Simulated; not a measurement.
**Defect calculation, host GaAs**

Theory: DFT PBEsol, scalar-relativistic, plane waves, PAW. Settings: 420 eV cutoff, 3×3×3 k-mesh, Gaussian smearing of 0.02 eV, collinear spin in charge 0 alone.

Host crystal, relaxed:

```yaml
crystal:
  lattice:
    - [0.00000, 2.82898, 2.82898]
    - [2.82898, 0.00000, 2.82898]
    - [2.82898, 2.82898, 0.00000]
  atoms:
    - { symbol: Ga, position: [0.00000, 0.00000, 0.00000] }
    - { symbol: As, position: [0.75000, 0.75000, 0.75000] }
```

Supercell of 32 atoms, rows in host cell vectors: -1 -1 3; -1 -1 -1; 3 -1 -1. Atoms relax at the host's cell from a start displaced at random by 0.06 Å near the defect, so other minima may exist. The cell is small, so energies carry finite-size errors of tenths of an eV. The host's Kohn–Sham gap is 0.43 eV. Atoms are taken from and returned to the elements' standard states. Charged cells are corrected for image charges with the computed static dielectric tensor (mean 16.2) and aligned with the host's potential at far atoms (alignment terms reach 0.05 eV; the program doubts the alignment in some charges, where it is up to 0.05 eV). No band-filling term is added, and the Fermi level counts from the host's valence band top.

Starting moments were lost in some runs.

The defect is a foreign atom on a Ga site at (0.000, 0.000, 0.000) of the host cell.

```tsv
charge	E_f at the valence band top (eV)	over the neutral state (eV)	moment (μB)	largest move (Å)	atoms near the site
0	0.57	0.00	0.00	0.03	2 As at 2.42 Å, 2 As at 2.43 Å
-1	0.71	0.14	0.00	0.03	4 As at 2.42 Å
```

Among the charges computed the stable one is 0 at the valence band top, changing to -1 at 0.14 eV. In charge 0 the cell has partly filled bands: a level of the defect may be part filled, the carrier may sit in the host's bands, or levels may cross between the k points, so transitions that involve it are doubtful.

Task: Which element is it? Judge by the nearest distance in charge 0 and covalent radii.
A. Y
B. Ba
C. Zn
D. Tl
E. Hf

Result: C. The nearest neighbour is As at 2.42 Å, and the summed covalent radii with As are 3.34 Å for Ba, 2.94 Å for Hf, 2.64 Å for Tl, 3.09 Å for Y, 2.41 Å for Zn, so Zn fits best. Bonds can miss such sums by a tenth of an ångström or more.

Cost: 3 runs of about 110 core-minutes in all, on Intel Xeon Processor @ 2.70GHz (shared hosts).